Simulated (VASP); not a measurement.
Runs of VASP 6.6.1 on MnCuO2 (Crednerite). Symmetry: C2/m, No. 12, monoclinic system. The conventional cell has a = 5.530 Å, b = 2.884 Å, c = 5.898 Å, α = 90.00°, β = 104.60°, γ = 90.00°. Mn (site symmetry 2/m) is surrounded by 4 O at 1.79 Å. Cu (site symmetry 2/m) has 2 O at 2.04 Å as nearest neighbours. Around O (site symmetry m) lie 2 Mn at 1.79 Å and 1 Cu at 2.04 Å. 

```tsv
level	spin	U	gap on the mesh (eV)	pressure (GPa)	moment (μB)	largest force (eV/Å)
PBEsol	collinear, ferromagnetic start	-	none	15.0	3.80	6.07
PBEsol+U	collinear, ferromagnetic start	Mn d U = 6 eV, Cu d U = 6 eV	(b)	21.6	(a)	7.13
PBEsol+U	collinear, ferromagnetic start	Mn d U = 2 eV, Cu d U = 2 eV	none	18.0	3.96	6.58
PBEsol	off	-	none	0.7	-	4.37
```

Alike in all rows: task electric field gradients; potentials or basis VASP PAW PBE potentials, release 64 (Mn_pv, Cu, O); cell as given; k mesh 9 × 9 × 4; cutoff (eV) 520; smearing fermi-dirac 0.02 eV.

Task: Fill in the values left out.

Result: (a) 4.00; (b) 0.46.

Caveats: the PAW data sets were made with another functional, which shifts forces and pressure a little; the cell's inner coordinates are idealised or old, which leaves forces on the atoms; semilocal functionals often make such compounds metallic where correlation or magnetic order opens a gap, which also shifts bond lengths (some runs); an odd mesh through Γ misses points on the zone boundary, where band edges often lie (some runs).

A gap of «none» marks a metal or a gap under the smearing width.

Run times: 4 timed runs behind this (inputs of 4 atoms) took 48 s to 1.7 min of wall time each, on one MPI rank of Intel Xeon 6975P-C (Granite Rapids). Launch command: `mpirun -np 1 vasp_std > vasp.out`. The hosts were shared with other jobs, which can slow a run.
